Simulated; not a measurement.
# Ir: stiffness from a series of strains

```xyz
1
Lattice="0.0000 1.9197 1.9197 1.9197 0.0000 1.9197 1.9197 1.9197 0.0000" Properties=species:S:1:pos:R:3 pbc="T T T"
Ir    0.0000    0.0000    0.0000
```

The cell comes from COD entry 9008470, which wasn't checked; take it as a given geometry.

No spin–orbit coupling, which matters for the heavy atoms here.

The calculation used an electronic-structure code, DFT, PBE, all-electron LAPW, scalar-relativistic.

Sampling and basis: a Γ-centred 15×15×15 k mesh, Fermi–Dirac smearing of 0.05 eV, basis error target 0.5 meV/atom, no spin polarisation.

The strain is applied along the Cartesian axes of the cell as listed (the other components stay zero). Fractional coordinates are held (clamped ions).

σ is the change of stress from the unstrained cell, whose pressure is 8.85 GPa (positive in compression); in σ tension is positive, so slopes are stress–strain coefficients at that pressure. In a metal the k mesh adds noise.

Only quantities that a quadratic follows smoothly over the whole series are listed; rougher ones are left out.

```
    εzz  σzz (GPa)  σxx (GPa)
-0.0300     -21.47      -8.91
-0.0200     -13.93      -5.67
-0.0100      -6.76      -2.72
 0.0000       0.00       0.00
 0.0100       6.35       2.51
 0.0300      17.81       6.97
```

Q: Fit the series and read off the stiffness at zero strain.

A: Least-squares fits y = p0 + p1 x + p2 x² to the rows give σzz (GPa): p1 = 655, p2 = -2000; σxx (GPa): p1 = 264, p2 = -1100. So C11 = 655 GPa and C12 = 264 GPa, which gives B = (C11 + 2 C12)/3 = 394 GPa.

Q: One run, at εzz = 0.0200, is withheld. Predict its row.

A: The fits give 12.28, 4.86; the run gave 12.28, 4.83.

Time and hardware: 7 timed runs behind this needed 21 to 39 s of wall time each (median 37 s), on one thread of Arm Neoverse V1 (where recorded). Launch command of the longest: `dft run input.yaml --threads 1 --pin off --max-ram 3072MiB --backend cpu --events-out ev --progress --plain --runs-dir out`. Some hosts were shared with other jobs. The program was a development build.
